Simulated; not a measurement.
# Ti3C2: stable or not

It was relaxed at this level from a Materials Project cell.

All numbers below come from an electronic-structure code, DFT PBE, scalar-relativistic, plane waves, PAW. The final run on the 10-atom cell used 420 eV, a Γ-centred 12×12×4 mesh, 0.10 eV smearing and no spin polarisation.

```
CELL_PARAMETERS angstrom
3.07244 0.00000 0.00000
-1.53622 2.66081 0.00000
0.00000 0.00000 15.15278
ATOMIC_POSITIONS crystal
Ti 0.33333 0.66667 0.84444
Ti 0.66667 0.33333 0.34444
Ti 0.66667 0.33333 0.15556
Ti 0.33333 0.66667 0.65556
Ti 0.00000 0.00000 0.00000
Ti 0.00000 0.00000 0.50000
C 0.66667 0.33333 0.91437
C 0.33333 0.66667 0.41437
C 0.66667 0.33333 0.58563
C 0.33333 0.66667 0.08563
```

Formation energies are uncorrected and refer to the elements' standard structures at the same level.

Question: These tests were run: energy against the elements; phonons at Γ. What do they show?

Answer:

| test | result |
| --- | --- |
| energy against the elements | −0.70 eV/atom |
| phonons at Γ | imaginary modes down to 43i cm⁻¹ |

It fails one test: phonons at Γ. So it isn't even a local minimum.

The reference form of C is held partly by dispersion forces, which this level lacks. The run for the phonons used a 12×12×4 k mesh and Fermi–Dirac smearing of 0.15 eV.

Wall times, where recorded: PBE single point (2 runs, 10 atoms), 1.5 to 5.3 s each; PBE cell relaxation (10 atoms), 54 s; PBE phonon run, 20 min. They ran on one thread of AMD EPYC 9R45 (Zen 5). The times give a sense of scale, and aren't a controlled comparison. The hosts were shared, so the times are rough. The program was a development build.
